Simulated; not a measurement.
Set up this calculation, as the native input.

```
Task                  : relaxation of cell and atoms
Functional            : PBE
Potentials or basis   : built-in PAW
Cutoff                : 420 eV (not typed: the program's choice for these potentials)
k mesh                : 8 × 8 × 8
Occupations           : fermi-dirac, width 0.05 eV
Spin                  : no spin polarisation
Target pressure       : 10 GPa
Target pressure (GPa) : 10
```

MgPd:

```
Pd Mg
1.0
     3.16000    0.00000    0.00000
     0.00000    3.16000    0.00000
     0.00000    0.00000    3.16000
Pd Mg
1 1
Cartesian
  1.5800 1.5800 1.5800
  0.0000 0.0000 0.0000
```

One way to write it, as run:

input.yaml

```yaml
crystal:
  lattice:
    - [3.16, 0.0, 0.0]
    - [0.0, 3.16, 0.0]
    - [0.0, 0.0, 3.16]
  atoms:
    - { symbol: Pd, position: [0.5, 0.5, 0.5] }
    - { symbol: Mg, position: [0.0, 0.0, 0.0] }
hamiltonian:
  xc: pbe
  pseudopotentials: { kind: paw }
kpoints:
  mp_grid: { grid: [8, 8, 8] }
scf:
  occupations: { method: fermi_dirac, width: 0.05 }
output:
  forces: true
  stress: true
  eigenvalues: true
  write_density: true
  write_potential: true
  elf: true
  volumetric_format: npy
relax:
  f_tol: 0.01
  max_steps: 40
  cell: { stress_tol: 0.05, p_target: 10.0 }
```

Potentials or basis: built-in PAW.

Run with:

```sh
$ dft run input.yaml --threads 2 --pin off --max-ram 5632MiB --backend cpu --events-out ev --progress --plain --runs-dir out
```

It gave:

* Relaxed volume: 14.85 Å³/atom
* Relaxed cell: a = 3.097 Å, b = 3.097 Å, c = 3.097 Å, α = 90.00°, β = 90.00°, γ = 90.00°
* Space group after relaxing (to 0.05 Å): Pm-3m (No. 221)
* Energy change on relaxing (the enthalpy is what falls): +35.7 meV/atom
* Ionic steps: 5
* Pressure after relaxing: 10.0 GPa
* Band gap on the k mesh: none (metal or under the smearing width)

Caveat: the plane-wave basis is chosen anew once the cell has moved, so the energies of steps on either side of that aren't comparable.

It took 3.3 s on 2 threads of Arm Neoverse V2, on a shared host, peak memory 0.29 GiB.
